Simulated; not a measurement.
The geometry is COD entry 1541644, unchecked; take it as a test cell. It is an old determination, and later ones may differ.

An input for CaSnO₃: DFT, PBE, all-electron PAW with datasets made for the crystal, scalar-relativistic.

```yaml
crystal:
  lattice:
    - [3.945, 0.0, 0.0]
    - [0.0, 3.945, 0.0]
    - [0.0, 0.0, 3.945]
  atoms:
    - { symbol: Ca, position: [0.0, 0.0, 0.0] }
    - { symbol: Sn, position: [0.5, 0.5, 0.5] }
    - { symbol: O, position: [0.5, 0.5, 0.0] }
    - { symbol: O, position: [0.0, 0.5, 0.5] }
    - { symbol: O, position: [0.5, 0.0, 0.5] }
kpoints:
  mp_grid: { grid: [6, 6, 6] }
  band_path:
    path:
      - [0.0, 0.0, 0.0]
      - [0.0, 0.5, 0.0]
      - [0.5, 0.5, 0.0]
      - [0.0, 0.0, 0.0]
      - [0.5, 0.5, 0.5]
      - [0.0, 0.5, 0.0]
      - [0.5, 0.5, 0.5]
      - [0.5, 0.5, 0.0]
    npoints: 8
scf:
  occupations: { method: fermi_dirac, width: 0.01 }
hamiltonian:
  xc: pbe
  pseudopotentials: { kind: all_electron, datasets: crystal }
output:
  forces: true
  stress: true
  eigenvalues: true
  efg: { contact_densities: true }
```

Set-up and iterations as logged by the program (the results part is left out, to be predicted):

```
hamiltonian.pseudopotentials.datasets: crystal makes datasets for this crystal and solves the spheres of its atoms anew in each pass: cutoff 480.0 eV, the density's 1920.0 eV; for an error of 0.50 meV an atom under PBE, 2.5 meV for the cell; an energy difference from a run of another recipe may be off by several times the error for the cell, under r2SCAN by more, where some 0.1 meV an atom stays at smaller errors; O in spheres of 0.878 Å, 6 of its electrons in bands; Ca in spheres of 1.376 Å, 10 of its electrons in bands; Sn in spheres of 1.090 Å, 14 of its electrons in bands, 8 on its site; only band paths and densities of states list, in semicore columns, the levels of the semicore shells that are solved separately: 4s of Sn, 4p of Sn
Engine: dft
Pseudopotentials: kind: all_electron
Pseudopotential: Ca, paw, valence charge 10, recommended cutoff 480 eV (normal), Koelling and Harmon's equation, gaussian nucleus
Pseudopotential: Sn, paw, valence charge 22, recommended cutoff 480 eV (normal), Koelling and Harmon's equation, gaussian nucleus
Pseudopotential: O, paw, valence charge 6, recommended cutoff 480 eV (normal), Koelling and Harmon's equation, gaussian nucleus
Functional definition: PBE
  parameter kappa = 0.804
  parameter beta = 0.06672455060314922
  exchange = pbe_x(kappa = kappa, mu = beta*pi^2/3)
  correlation = pbe_c(beta = beta)
Crystal: 5 atoms, lattice volume = 61.396 Å³
Basis set: ecut = 480 eV, 1419 PW (Γ), exchange–correlation on 60×60×60 points (8 copies of the dense FFT grid, shifted against one another)
Bands: 26, of which v1, the nominal top of the filled ones, is band 21 counted from 1 (20 counted from 0)
Symmetry: 48 space group operations
Space group: Pm-3m (ITA 221), of the structure as read, at distance tolerance 3.9e-5 Å
k-points: 20 of 216
Non-local potential: Ca, projectors of the file, l = 0: 2, l = 1: 2, l = 2: 2
Non-local potential: Sn, projectors of the file, l = 0: 1, l = 1: 1, l = 2: 2
Non-local potential: O, projectors of the file, l = 0: 1, l = 1: 2
PAW form: soft (Blöchl's): semilocal exchange-correlation on the pseudo side does not see the compensation charge
PAW one-centre angular grid: Ca, 110 points (default); XC on its mesh's 1969 points in the sphere
PAW one-centre angular grid: Sn, 590 points (default); XC on its mesh's 1787 points in the sphere
PAW one-centre angular grid: O, 110 points (default); XC on its mesh's 1901 points in the sphere
Initial density: superposition of atomic densities (neutral atoms: chi_scale 0, normalization atom)
Initial wavefunctions: pseudopotential atomic-orbital guess
Functional: x = pbe(κ = 0.804, μ = 0.2195149727645171), c = pbe(β = 0.06672455060314922)
iter 1 solved again at ethr=4.00e-2 eV; its pass at ethr=1.00e-1 eV (dr2=1.68e1 eV) is discarded
SCF iter   1: F=—  HF=-192756.108785 eV  |F-HF|=—  |Δ(HF+E_count)|=         —  Δρ=1.70e-1  dr2=1.67e1  ethr=4.00e-2  ⟨swp⟩=2.2  Hψ=2609  notcnv=0
iter 2 solved again at ethr=1.43e-3 eV; its pass at ethr=3.97e-2 eV (dr2=6.01e-1 eV) is discarded
SCF iter   2: F=—  HF=-192751.679837 eV  |F-HF|=—  |Δ(HF+E_count)|=    4.43e0  Δρ=4.71e-2  dr2=5.89e-1  ethr=1.43e-3  ⟨swp⟩=4.1  Hψ=2488  notcnv=1  defer=5
SCF iter   3: F=—  HF=-192751.598510 eV  |F-HF|=—  |Δ(HF+E_count)|=   8.13e-2  Δρ=2.49e-2  dr2=2.09e-1  ethr=1.40e-3  ⟨swp⟩=3.2  Hψ=1080  notcnv=2  defer=3
SCF iter   4: F=—  HF=-192751.592862 eV  |F-HF|=—  |Δ(HF+E_count)|=   5.65e-3  Δρ=5.47e-3  dr2=8.68e-3  ethr=4.98e-4  ⟨swp⟩=4.2  Hψ=1328  notcnv=0  defer=26
SCF iter   5: F=—  HF=-192751.598265 eV  |F-HF|=—  |Δ(HF+E_count)|=   5.40e-3  Δρ=7.35e-4  dr2=1.83e-4  ethr=2.07e-5  ⟨swp⟩=5.3  Hψ=1351  notcnv=0  defer=9
SCF iter   6: F=—  HF=-192751.598299 eV  |F-HF|=—  |Δ(HF+E_count)|=   3.42e-5  Δρ=1.44e-4  dr2=1.77e-5  ethr=4.35e-7  ⟨swp⟩=4.2  Hψ=1599  notcnv=0  defer=1
SCF iter   7: F=—  HF=-192751.598610 eV  |F-HF|=—  |Δ(HF+E_count)|=   3.11e-4  Δρ=6.46e-5  dr2=3.61e-6  ethr=4.22e-8  ⟨swp⟩=3.3  Hψ=1247  notcnv=0
SCF iter   8: F=-192751.598611 eV  HF=-192751.598611 eV  |F-HF|=2.87e-8  |Δ(HF+E_count)|=   1.79e-6  Δρ=1.05e-5  dr2=6.68e-8  ethr=8.59e-9  ⟨swp⟩=3.1  Hψ=1139  notcnv=0
```

(1) What pressure will this run report?

(2) Is there a band gap?

## Answers

(1) 15.94 GPa (positive in compression).

(2) 2.59 eV, indirect from R (0.5, 0.5, 0.5) to Γ.

Time and hardware: the run behind this (5 atoms in its input) needed 20 s (wall time) on 2 threads (processor not recorded). The program was a development build.
